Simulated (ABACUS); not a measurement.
TlBr:

```
Tl Br
1.0
     3.98000    0.00000    0.00000
     0.00000    3.98000    0.00000
     0.00000    0.00000    3.98000
Tl Br
1 1
Cartesian
  0.0000 0.0000 0.0000
  1.9900 1.9900 1.9900
```

- Program: ABACUS 3.10.1
- Task: relaxation of cell and atoms
- Functional: PBE
- Potentials or basis: SSSP 1.3 efficiency PBE
- Cutoff: 748 eV
- Density cutoff: 5987 eV
- Basis: plane waves
- k mesh: 6 × 6 × 6
- Occupations: fermi-dirac, width 0.05 eV
- Spin: no spin polarisation

At the start: pressure 1.0 GPa; volume 31.52 Å³/atom.

Problem. Where does the relaxation end?

Solution. Over 3 steps the energy falls by 6.1 meV/atom and the volume is 32.95 Å³/atom (+4.5 %); space group Pm-3m (No. 221, to 0.05 Å).

The path:
```tsv
step	energy change (eV)	largest force (eV/Å)	pressure (GPa)	volume (Å³)
1	0.0000	0.0000	1.04	63.04
2	-0.0103	0.0000	0.31	65.01
3	-0.0122	0.0000	0.03	65.90
```

Final structure:
```
CELL_PARAMETERS angstrom
4.03923 0.00000 0.00000
0.00000 4.03923 0.00000
0.00000 0.00000 4.03923
ATOMIC_POSITIONS crystal
Tl 0.00000 0.00000 0.00000
Br 0.50000 0.50000 0.50000
```

The PBE cell relaxation behind this (2 atoms in its input) took 57 s of wall time on 4 MPI ranks of AMD EPYC 9R45 (Zen 5). The host was shared, so the time is rough.
